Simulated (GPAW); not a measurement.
## BaPbO3 in GPAW: the effect of functional

Crystal: BaPbO3.

```
CELL_PARAMETERS angstrom
4.36222 0.00000 0.00000
0.00000 4.36222 0.00000
0.00000 0.00000 4.36222
ATOMIC_POSITIONS crystal
Pb 0.00000 0.00000 0.00000
Ba 0.50000 0.50000 0.50000
O 0.50000 0.00000 0.00000
O 0.00000 0.00000 0.50000
O 0.00000 0.50000 0.00000
```

The cell comes from a database or a generator and needn't be the stable form of this composition.

Alike in all runs:

| Item | Value |
| --- | --- |
| Program | GPAW 26.7.0 |
| Task | band structure |
| Cutoff | 800 eV |
| Basis | pw |
| k mesh | 6 × 6 × 6 |
| Occupations | fermi-dirac, width 0.05 eV |
| Spin | no spin polarisation |

One run gave: pressure -5.9 GPa. Which functional did it use?
A. r2SCAN
B. PBEsol
C. LDA

B.

```csv
functional,potentials or basis,pressure (GPa)
PBEsol,PAW data sets generated in the run's folder for this functional,-5.9
LDA,the program's PAW data sets (release 1.2.1) made for this functional,-9.3
r2SCAN,GPAW PAW data sets (gpaw-data 1.2.1),-5.3
```

Caveats: the PAW data sets were made with another functional, which shifts forces and pressure a little (some runs).

Not every run made on this cell is shown here.

Timing: 3 timed runs behind this (inputs of 5 atoms) took 6.3 to 15 min of wall time each, on one thread of Arm Neoverse V1 or Intel Xeon Platinum 8259CL (Skylake/Cascade Lake). The hosts were shared with other jobs.
